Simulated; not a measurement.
# RbCl: a listed cell, distorted in several ways, part 2 of 2

Aim: see how energy, forces, stress and gap of RbCl answer to moves of single atoms, swapped elements, distortions that keep the symmetry. Nothing is relaxed unless a step says so.

DFT PBEsol, scalar-relativistic, plane waves, PAW. Earlier steps stand in the parts before.

## (8) A change within the space group

Against the listed cell: strain xx, yy, zz, yz, xz, xy = +3.5, +3.5, +3.5, +0.0, +0.0, +0.0 %.

input.yaml

```yaml
crystal:
  lattice:
    - [4.0735326793, 0.0, 0.0]
    - [0.0, 4.0735326793, 0.0]
    - [0.0, 0.0, 4.0735326793]
  atoms:
    - { symbol: Rb, position: [0.0, 0.0, 0.0] }
    - { symbol: Cl, position: [0.5, 0.5, 0.5] }
basis:
  ecutwfc: 420
kpoints:
  mp_grid: { grid: [6, 6, 6] }
hamiltonian:
  xc: pbesol
scf:
  occupations: { method: gaussian, width: 0.02 }
output:
  forces: true
  stress: true
  eigenvalues: true
  populations: true
```

Run with:

```sh
> dft run input.yaml --threads 1 --pin off --max-ram 1331MiB --backend cpu --events-out ev --progress --plain --runs-dir out
```

The program printed, shortened:

```text
Warning: RAYON_NUM_THREADS=1 ignored (pool sized by the plan → 1); use --threads N
[...]
Pseudopotentials: kind: paw
Pseudopotential: Rb, paw, valence charge 9, recommended cutoff 420 eV (normal), Rb.paw
Pseudopotential: Cl, paw, valence charge 7, recommended cutoff 420 eV (normal), Cl.paw
Functional definition: PBEsol
[...]
Crystal: 2 atoms, lattice volume = 67.595 Å³
Basis set: ecut = 420 eV, 1357 PW (Γ), exchange–correlation on 60×60×60 points (8 copies of the dense FFT grid, shifted against one another)
Bands: 12, of which v1, the nominal top of the filled ones, is band 8 counted from 1 (7 counted from 0)
Symmetry: 48 space group operations
Space group: Pm-3m (ITA 221), of the structure as read, at distance tolerance 4.1e-5 Å
k-points: 20 of 216
[...]
SCF iter   1: F=—  HF=-4281.554602 eV  |F-HF|=—  |Δ(HF+E_count)|=         —  Δρ=3.18e-3  dr2=1.14e-2  ethr=1.77e-3  ⟨swp⟩=8.8  Hψ=1733  notcnv=0
[...]
SCF iter   6: F=-4281.551842 eV  HF=-4281.551842 eV  |F-HF|=2.18e-11  |Δ(HF+E_count)|=   7.43e-8  Δρ=8.90e-7  dr2=9.25e-10  ethr=1.53e-10  ⟨swp⟩=2.4  Hψ=878  notcnv=0
[...]
SCF converged after 6 iterations
Free energy (F): -4281.551842 eV
[...]
E sigma→0 (E₀):  -4281.551842 eV
Fermi energy:    3.941057 eV
[...]
--- Forces (eV/Å), atoms counted from 1 ---
  atom   1  Rb    -0.00000000     0.00000000     0.00000000
  atom   2  Cl     0.00000000    -0.00000000     0.00000000
[...]
--- Stress (GPa, compression-positive) ---
       -1.971302       0.000000      -0.000000
        0.000000      -1.971302       0.000000
        0.000000       0.000000      -1.971302
  P = ⅓ Tr σ = -1.9713 GPa (-19.713 kbar)
--- Band table (eV; the first three rows and the last of 20) ---
  k-point 0: bands = ["-22.9348", "-10.4736", "-6.8853", "-6.8853", "-6.8853", "1.6545", "1.6545", "1.6545", "6.1263", "7.9286", "7.9286", "12.3271"]
[...]
--- Löwdin populations: 2 sites ---
  site symbol       q [e]
     0     Rb      8.2308
     1     Cl      7.7037
  spilling = 0.004093 (of n_electrons = 16.000000)
```

It took 2.9 s on 1 thread of an x86-64 CPU, shared host; peak memory 0.32 GiB.

Site by site:

| atom | Löwdin electrons |
| --- | --- |
| Rb1 | 8.23 |
| Cl2 | 7.70 |

## (9) A run with other settings

Changes to input.yaml since step 8:

```diff
@@ -10,2 +10,3 @@
   ecutwfc: 420
+  ecutrho_ratio: 1
 kpoints:
@@ -16,6 +17,6 @@
   occupations: { method: gaussian, width: 0.02 }
+  max_iter: 100
 output:
   forces: true
+  eigenvalues: true
   stress: true
-  eigenvalues: true
-  populations: true
```

Run with:

```sh
> dft run input.yaml --threads 1 --pin off --max-ram 1331MiB --backend cpu --events-out ev --progress --plain --runs-dir out
```

The program printed, shortened:

```text
Warning: basis.ecutrho_ratio = 1 (ecutrho = 420 eV) is below the records' recommended 1680 eV
settings of this run that can trade accuracy for cost: basis.ecutrho_ratio < 4. Do not mix this run's numbers with those of runs without the same settings; the input reference describes each key
Warning: RAYON_NUM_THREADS=1 ignored (pool sized by the plan → 1); use --threads N
[...]
Pseudopotentials: kind: paw
Pseudopotential: Rb, paw, valence charge 9, recommended cutoff 420 eV (normal), Rb.paw
Pseudopotential: Cl, paw, valence charge 7, recommended cutoff 420 eV (normal), Cl.paw
Functional definition: PBEsol
[...]
Crystal: 2 atoms, lattice volume = 67.595 Å³
Basis set: ecut = 420 eV, 1357 PW (Γ), exchange–correlation on 40×40×40 points (8 copies of the dense FFT grid, shifted against one another)
Bands: 12, of which v1, the nominal top of the filled ones, is band 8 counted from 1 (7 counted from 0)
Symmetry: 48 space group operations
[...]
SCF iter   8: F=-4281.632130 eV  HF=-4281.632130 eV  |F-HF|=9.09e-8  |Δ(HF+E_count)|=   5.34e-7  Δρ=1.19e-5  dr2=3.84e-8  ethr=6.25e-10  ⟨swp⟩=6.0  Hψ=1320  notcnv=0
[...]
SCF converged after 8 iterations
Free energy (F): -4281.632130 eV
[...]
E sigma→0 (E₀):  -4281.632130 eV
Fermi energy:    3.961090 eV
[...]
--- Forces (eV/Å), atoms counted from 1 ---
  atom   1  Rb    -0.00000000     0.00000000     0.00000000
  atom   2  Cl    -0.00000000    -0.00000000     0.00000000
[...]
--- Stress (GPa, compression-positive) ---
       -1.271953       0.000000       0.000000
        0.000000      -1.271953       0.000000
        0.000000       0.000000      -1.271953
  P = ⅓ Tr σ = -1.2720 GPa (-12.720 kbar)
--- Band table (eV; the first three rows and the last of 20) ---
  k-point 0: bands = ["-22.9298", "-10.4447", "-6.8837", "-6.8837", "-6.8837", "1.6620", "1.6620", "1.6620", "6.1591", "7.9628", "7.9628", "12.3345"]
[...]
settings of this run that can trade accuracy for cost: basis.ecutrho_ratio < 4. Do not mix this run's numbers with those of runs without the same settings; the input reference describes each key
```

It took 2.9 s on 1 thread of an x86-64 CPU, shared host; peak memory 0.3 GiB.

## (10) Checking the result

The program finished normally, with warnings (cutoff below recommended). Its log warns: «basis.ecutrho_ratio = 1 (ecutrho = 420 eV) is below the records' recommended 1680 eV»

Look at the input: basis.ecutrho_ratio is 1. The density grid can't hold the products of the orbitals.

The way back: delete basis.ecutrho_ratio (the default then holds).

| run | ending | energy change | pressure (GPa) | gap (eV) | force (eV/Å) | cycles | time |
| --- | --- | --- | --- | --- | --- | --- | --- |
| step 8 | converged | 0 | -2.0 | 4.37 | 0.00 | 6 | 2.9 s |
| altered | converged | -40.1 meV/atom | -1.3 | 4.40 | 0.00 | 8 | 2.9 s |

Changing the numerical grids moves the energy by -40.1 meV/atom, and the pressure goes from -2.0 to -1.3 GPa and the gap on the mesh goes from 4.37 to 4.40 eV. The log warns that the cutoff is under what these potentials recommend, so the shift holds truncation error.

## (11) A change within the space group

Against the listed cell: strain xx, yy, zz, yz, xz, xy = +2.3, +2.3, +2.3, +0.0, +0.0, +0.0 %.

Changes to input.yaml since step 8:

```diff
@@ -2,5 +2,5 @@
   lattice:
-    - [4.0735326793, 0.0, 0.0]
-    - [0.0, 4.0735326793, 0.0]
-    - [0.0, 0.0, 4.0735326793]
+    - [4.0263403929, 0.0, 0.0]
+    - [0.0, 4.0263403929, 0.0]
+    - [0.0, 0.0, 4.0263403929]
   atoms:
```

Run with:

```sh
> dft run input.yaml --threads 1 --pin off --max-ram 1331MiB --backend cpu --events-out ev --progress --plain --runs-dir out
```

The program printed, shortened:

```text
Warning: RAYON_NUM_THREADS=1 ignored (pool sized by the plan → 1); use --threads N
[...]
Pseudopotentials: kind: paw
Pseudopotential: Rb, paw, valence charge 9, recommended cutoff 420 eV (normal), Rb.paw
Pseudopotential: Cl, paw, valence charge 7, recommended cutoff 420 eV (normal), Cl.paw
Functional definition: PBEsol
[...]
Crystal: 2 atoms, lattice volume = 65.273 Å³
Basis set: ecut = 420 eV, 1309 PW (Γ), exchange–correlation on 54×54×54 points (8 copies of the dense FFT grid, shifted against one another)
Bands: 12, of which v1, the nominal top of the filled ones, is band 8 counted from 1 (7 counted from 0)
Symmetry: 48 space group operations
Space group: Pm-3m (ITA 221), of the structure as read, at distance tolerance 4.0e-5 Å
k-points: 20 of 216
[...]
SCF iter   1: F=—  HF=-4281.580898 eV  |F-HF|=—  |Δ(HF+E_count)|=         —  Δρ=3.30e-3  dr2=1.17e-2  ethr=1.77e-3  ⟨swp⟩=8.7  Hψ=1742  notcnv=0
[...]
SCF iter   6: F=-4281.577970 eV  HF=-4281.577970 eV  |F-HF|=2.23e-10  |Δ(HF+E_count)|=   6.80e-8  Δρ=7.64e-7  dr2=5.96e-10  ethr=1.77e-10  ⟨swp⟩=2.8  Hψ=894  notcnv=0
[...]
SCF converged after 6 iterations
Free energy (F): -4281.577970 eV
[...]
E sigma→0 (E₀):  -4281.577970 eV
Fermi energy:    4.257128 eV
[...]
--- Forces (eV/Å), atoms counted from 1 ---
  atom   1  Rb    -0.00000000    -0.00000000     0.00000000
  atom   2  Cl     0.00000000    -0.00000000     0.00000000
[...]
--- Stress (GPa, compression-positive) ---
       -1.619111      -0.000000       0.000000
        0.000000      -1.619111       0.000000
        0.000000      -0.000000      -1.619111
  P = ⅓ Tr σ = -1.6191 GPa (-16.191 kbar)
--- Band table (eV; the first three rows and the last of 20) ---
  k-point 0: bands = ["-22.6104", "-10.2668", "-6.5518", "-6.5518", "-6.5518", "1.9077", "1.9077", "1.9077", "6.5065", "8.1625", "8.1625", "12.6975"]
[...]
--- Löwdin populations: 2 sites ---
  site symbol       q [e]
     0     Rb      8.2321
     1     Cl      7.7011
  spilling = 0.004175 (of n_electrons = 16.000000)
```

Wall time 2.9 s (1 thread of an x86-64 CPU, shared host); peak memory 0.32 GiB.

Per atom:

| atom | Löwdin electrons |
| --- | --- |
| Rb1 | 8.23 |
| Cl2 | 7.70 |

## (12) Changing settings: ecutrho_ratio 4, n_extra_bands 4, accuracy high

Changes to input.yaml since step 11:

```diff
@@ -10,2 +10,3 @@
   ecutwfc: 420
+  ecutrho_ratio: 4
 kpoints:
@@ -16,6 +17,7 @@
   occupations: { method: gaussian, width: 0.02 }
+  n_extra_bands: 4
 output:
   forces: true
+  eigenvalues: true
   stress: true
-  eigenvalues: true
-  populations: true
+accuracy: high
```

Run with:

```sh
> dft run input.yaml --threads 1 --pin off --max-ram 1331MiB --backend cpu --events-out ev --progress --plain --runs-dir out
```

The program printed, shortened:

```text
Warning: RAYON_NUM_THREADS=1 ignored (pool sized by the plan → 1); use --threads N
scf.n_extra_bands = 4 over 8 filled bands (N_el = 16.0): the run solves 12 bands
[...]
Pseudopotentials: kind: paw
Pseudopotential: Rb, paw, valence charge 9, recommended cutoff 420 eV (normal), Rb.paw
Pseudopotential: Cl, paw, valence charge 7, recommended cutoff 420 eV (normal), Cl.paw
Functional definition: PBEsol
[...]
Crystal: 2 atoms, lattice volume = 65.273 Å³
Basis set: ecut = 420 eV, 1309 PW (Γ), exchange–correlation on 64×64×64 points (8 copies of the dense FFT grid, shifted against one another)
Bands: 12, of which v1, the nominal top of the filled ones, is band 8 counted from 1 (7 counted from 0)
Symmetry: 48 space group operations
Space group: Pm-3m (ITA 221), of the structure as read, at distance tolerance 4.0e-5 Å
k-points: 20 of 216
[...]
SCF iter   1: F=—  HF=-4281.580889 eV  |F-HF|=—  |Δ(HF+E_count)|=         —  Δρ=3.30e-3  dr2=1.17e-2  ethr=1.77e-3  ⟨swp⟩=8.7  Hψ=1738  notcnv=0
[...]
SCF iter   7: F=-4281.577970 eV  HF=-4281.577970 eV  |F-HF|=2.73e-12  |Δ(HF+E_count)|=  4.83e-10  Δρ=1.10e-7  dr2=3.22e-12  ethr=1.00e-12  ⟨swp⟩=5.7  Hψ=1266  notcnv=0
[...]
SCF converged after 7 iterations
Free energy (F): -4281.577970 eV
[...]
E sigma→0 (E₀):  -4281.577970 eV
Fermi energy:    4.257099 eV
[...]
--- Forces (eV/Å), atoms counted from 1 ---
  atom   1  Rb    -0.00000000    -0.00000000    -0.00000000
  atom   2  Cl     0.00000000     0.00000000     0.00000000
[...]
--- Stress (GPa, compression-positive) ---
       -1.619130       0.000000       0.000000
       -0.000000      -1.619130       0.000000
        0.000000      -0.000000      -1.619130
  P = ⅓ Tr σ = -1.6191 GPa (-16.191 kbar)
--- Band table (eV; the first three rows and the last of 20) ---
  k-point 0: bands = ["-22.6104", "-10.2669", "-6.5518", "-6.5518", "-6.5518", "1.9076", "1.9076", "1.9076", "6.5065", "8.1625", "8.1625", "12.6975"]
[...]
```

Run time: 2.8 s. Hardware: 1 thread of an x86-64 CPU, shared host; peak memory 0.32 GiB.

| run | ending | energy change | pressure (GPa) | gap (eV) | force (eV/Å) | cycles | time |
| --- | --- | --- | --- | --- | --- | --- | --- |
| step 11 | converged | 0 | -1.6 | 4.50 | 0.00 | 6 | 2.9 s |
| variant | converged | 0.0 meV/atom | -1.6 | 4.50 | 0.00 | 7 | 2.8 s |

Changing the numerical grids and accuracy level hardly moves the energy: 0.0 meV/atom.

## (13) Summary of results

This closing draws on all 2 parts.

```
step                                                case  energy (meV/atom)  pressure (GPa)  largest force (eV/Å)  gap on the mesh (eV)
   3  substitution of an element, cell strained: Rb → Na                n/a             1.3                  0.00                  4.14
   6                                      one atom moved               +0.0            -0.6                  0.07                  4.78
   8                     a change within the space group              +27.5            -2.0                  0.00                  4.37
  11                     a change within the space group              +14.5            -1.6                  0.00                  4.50
```

Energies are counted from step 6, with the smearing taken to zero. Other atoms or functionals have another zero of energy (n/a). 

**Reading.** Among the distorted cells of the listed formula and level the largest force, 0.07 eV/Å, comes in step 6, shared by 2 atoms. Among the distorted cells of the listed formula and level the gap runs from 4.37 eV to 4.78 eV.

The gaps are Kohn-Sham values of a semilocal functional, not quasiparticle or optical gaps. Such gaps usually fall short of the measured ones.
